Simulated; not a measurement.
# RbAlF₄: the gap from level to level

A database entry relaxed whole under r2SCAN at zero pressure (P4/mmm, No. 123):

```yaml
crystal:
  lattice:
    - [3.65813, 0.00000, 0.00000]
    - [0.00000, 3.65813, 0.00000]
    - [0.00000, 0.00000, 6.26569]
  atoms:
    - { symbol: Rb, position: [0.50000, 0.50000, 0.50000] }
    - { symbol: Al, position: [0.00000, 0.00000, 0.00000] }
    - { symbol: F, position: [0.50000, 0.00000, 0.00000] }
    - { symbol: F, position: [0.00000, 0.50000, 0.00000] }
    - { symbol: F, position: [0.00000, 0.00000, 0.28137] }
    - { symbol: F, position: [0.00000, 0.00000, 0.71863] }
```

Single points on this cell with plane-wave PAW DFT (r2SCAN 500 eV, hybrids 420 eV; fermi-dirac occupations of width 0.020 eV; no moments): r2SCAN on a 8×8×6 Γ-centred mesh; HSE06 on a 6×6×4 Γ-centred mesh; PBE0 on a 6×6×4 Γ-centred mesh.

Question: How do gap, pressure and charges move from level to level?

Answer: The runs give:

```csv
level,"gap (eV), or kind",pressure (GPa),Bader charge of Rb (e),Bader charge of Al (e),Bader charge of F (e)
r2SCAN,8.06,0.0,+0.92,+2.65,-0.89
HSE06,9.41,1.0,+0.93,+2.64,-0.89
PBE0,10.18,0.9,+0.93,+2.64,-0.89
```

Under r2SCAN the gap is 8.06 eV, over mesh and band path. HSE06 moves it by +1.35 eV and PBE0 by +2.12 eV; PBE0 keeps its exact exchange at long range, which widens the gap over HSE06's by 0.77 eV on their common mesh.

Caveats: the relaxation kept the start's symmetry; HSE06 is read on its mesh and at the zone's corners, PBE0 on its mesh alone; hybrid pressures are good to a few tenths of a GPa; pressure is positive in compression.

Run times: 4 timed runs behind this (inputs of 6 atoms) needed 56 s to 5.2 min of wall time each, on 2 threads of Arm Neoverse N1. Launch command: `dft run input.yaml --threads 2 --pin off --max-ram 5632MiB --backend cpu --events-out ev --progress --plain --runs-dir out`. The hosts were shared with other jobs. The program was a development build.
